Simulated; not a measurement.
## TiS2: the effect of functional

TiS2:

```xyz
3
Lattice="3.3423 0.0000 0.0000 -1.6712 2.8946 0.0000 0.0000 0.0000 5.5787" Properties=species:S:1:pos:R:3 pbc="T T T"
Ti    0.0000    0.0000    0.0000
S     1.6712    0.9649    4.1841
S     0.0000    1.9297    1.3947
```

The cell isn't the ideal one: volume scaled by 0.94.

Alike in all runs:

| Quantity | Value |
| --- | --- |
| Program | unnamed code |
| Task | single point |
| Potentials or basis | all-electron LAPW, scalar-relativistic |
| Cutoff | 241 eV (chosen from the basis error) |
| Basis error allowed | 0.002 eV/atom |
| k mesh | 9 × 9 × 5 |
| Occupations | fermi-dirac, width 0.05 eV |
| Spin | no spin polarisation |

```tsv
functional	pressure (GPa)	largest force (eV/Å)
LDA	-0.2	0.28
PBEsol	2.7	0.46
r2SCAN	?	?
```

What does the run with functional r2SCAN give?

Pressure 7.0 GPa; largest force 0.43 eV/Å.

Time and hardware: 3 timed runs behind this (inputs of 3 atoms) took 13 to 15 s of wall time each, on 2 threads of AMD EPYC 7R43 (Zen 3). The hosts were shared, and the program was a development build.
